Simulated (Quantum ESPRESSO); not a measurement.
Moving the choice of potentials or basis in PbO

The cell as given:

```cif
data_structure
_symmetry_space_group_name_H-M 'P4/nmm:1'
_symmetry_Int_Tables_number 129
_cell_length_a 3.9900
_cell_length_b 3.9900
_cell_length_c 5.0100
_cell_angle_alpha 90.000
_cell_angle_beta 90.000
_cell_angle_gamma 90.000
_cell_volume 79.76
loop_
_atom_site_label
_atom_site_type_symbol
_atom_site_symmetry_multiplicity
_atom_site_Wyckoff_symbol
_atom_site_fract_x
_atom_site_fract_y
_atom_site_fract_z
_atom_site_occupancy
Pb1 Pb 2 c 0.50000 0.00000 0.76000 1
O1 O 2 a 0.50000 0.50000 0.00000 1
```

Kept alike: task relaxation of cell and atoms; functional PBEsol; k mesh 7 × 7 × 6; occupations fermi-dirac, width 0.05 eV; no spin polarisation. Program: Quantum ESPRESSO. Cutoffs run from 612 to 1252 eV. The mesh is that of the run's cell of 4 atoms. No spin-orbit coupling.

| choice of potentials or basis | volume (Å³/atom) | first edge of the run's cell (Å) | third edge of the run's cell (Å) |
| --- | --- | --- | --- |
| GBRV 1.5 PBEsol | 20.064 | 3.983 | 5.059 |
| PseudoDojo 0.4 SR PBEsol stringent | 20.167 | 3.981 | 5.089 |
| PseudoDojo 0.4.1 SR PBEsol standard | 20.219 | 4.003 | 5.048 |

The relaxations keep at least the cell's symmetry (P4/nmm). Relaxations stop with a little pressure left, so the last digits of a volume or edge aren't settled.

What does the choice of potentials or basis change here?

The volume runs from 20.064 (GBRV 1.5 PBEsol) to 20.219 Å³/atom (PseudoDojo 0.4.1 SR PBEsol standard). The first edge of the run's cell runs from 3.981 (PseudoDojo 0.4 SR PBEsol stringent) to 4.003 Å (PseudoDojo 0.4.1 SR PBEsol standard). The third edge of the run's cell runs from 5.048 (PseudoDojo 0.4.1 SR PBEsol standard) to 5.089 Å (PseudoDojo 0.4 SR PBEsol stringent).

Timing: 3 timed runs behind this (PBEsol cell relaxation; inputs of 4 atoms) needed 6.4 to 16 min of wall time each, on 2 MPI ranks of Arm Neoverse V2. Launch command: `OMP_NUM_THREADS=1 mpirun -n 2 pw.x -nk 2 -in pw.in > pw.out`. The hosts were shared with other jobs. The version of Quantum ESPRESSO was 7.5.
